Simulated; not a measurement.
# Equation of state of RbAu

```yaml
crystal:
  lattice:
    - [4.09800, 0.00000, 0.00000]
    - [0.00000, 4.09800, 0.00000]
    - [0.00000, 0.00000, 4.09800]
  atoms:
    - { symbol: Rb, position: [0.50000, 0.50000, 0.50000] }
    - { symbol: Au, position: [0.00000, 0.00000, 0.00000] }
```

The structure is an experimental refinement, used without relaxation.

No spin–orbit coupling, which matters for the heavy atoms here.

Level of theory: DFT, PBE, all-electron LAPW, scalar-relativistic.

For LAPW: a Γ-centred 9×9×9 k mesh, Fermi–Dirac smearing of 0.05 eV, basis error target 1 meV/atom, no spin polarisation.

The cell above is scaled evenly, with fractional coordinates and shape held.

| V/V(cell) | V (Å³/atom) | P, LAPW (GPa) | gap on the k mesh, LAPW (eV) |
| --- | --- | --- | --- |
| 0.9405 | 32.363 | 2.18 | 0.74 |
| 0.9700 | 33.378 | 1.55 | 0.78 |
| 1.0000 | 34.410 | 1.00 | 0.81 |
| 1.0300 | 35.442 | 0.54 | 0.85 |
| 1.0600 | 36.475 | 0.15 | 0.88 |

Run times: 5 timed runs behind this (inputs of 2 atoms) took 7.1 to 13 s of wall time each (median 7.2 s), on one thread of Arm Neoverse V2. The hosts were shared with other jobs. The program was a development build.
